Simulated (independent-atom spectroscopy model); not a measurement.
Photoelectron survey of CaZnSO

Material: CaZnSO, density 3.58 g/cm³ (from a DFT-relaxed cell). Peak areas are calculated for a homogeneous solid (computed cross sections, dipole angular factors, TPP-2M paths, tabulated binding energies of the elements, no chemical shifts). The TPP-2M gap parameter is set to 0, which shortens the paths if the solid is an insulator. At this photon energy non-dipole terms are ignored and TPP-2M is extrapolated. Listed are full shells bound by more than 14 eV, with kinetic energy above 150 eV and area above 1 % of the strongest (a doublet is listed only if both partners pass the cuts on binding and kinetic energy, and then whole if its stronger partner passes 1 %); Auger lines and the 2s levels of N, O and F are left out, and shallow levels are bands in real solids.

Input settings:

```yaml
task: "xps"
elements: ["Ca", "Zn", "S", "O"]
counts: [1, 1, 1, 1]
density: 3.58   # g/cm^3
photon_energy: 9251.7   # eV
source_analyser_angle: 60   # deg
valence_electrons: 26
tpp_gap_parameter: 0.0   # eV
```

Conditions: photon energy 9251.7 eV, 60° between source and analyser.

Peaks as binding energy (eV) (assignment, relative intensity): 44.3 (Ca 3s, 1.5), 88.6 (Zn 3p3/2, 2.9), 91.4 (Zn 3p1/2, 1.6), 139.8 (Zn 3s, 6.6), 230.9 (S 2s, 4.7), 346.2 (Ca 2p3/2, 2.2), 349.7 (Ca 2p1/2, 1.2), 438.4 (Ca 2s, 10.9), 532.0 (O 1s, 4.0), 1021.8 (Zn 2p3/2, 20.6), 1044.9 (Zn 2p1/2, 11.3), 1196.2 (Zn 2s, 40.8), 2472.0 (S 1s, 54.5), 4038.5 (Ca 1s, 100.0).

**Question.** How do the shares of the listed intensity compare with the atomic fractions?

**Answer.** Ca: 44.1 % of the intensity, 25.0 % of the atoms; Zn: 31.9 % of the intensity, 25.0 % of the atoms; S: 22.5 % of the intensity, 25.0 % of the atoms; O: 1.5 % of the intensity, 25.0 % of the atoms. Subshell cross sections and mean free paths differ from peak to peak.
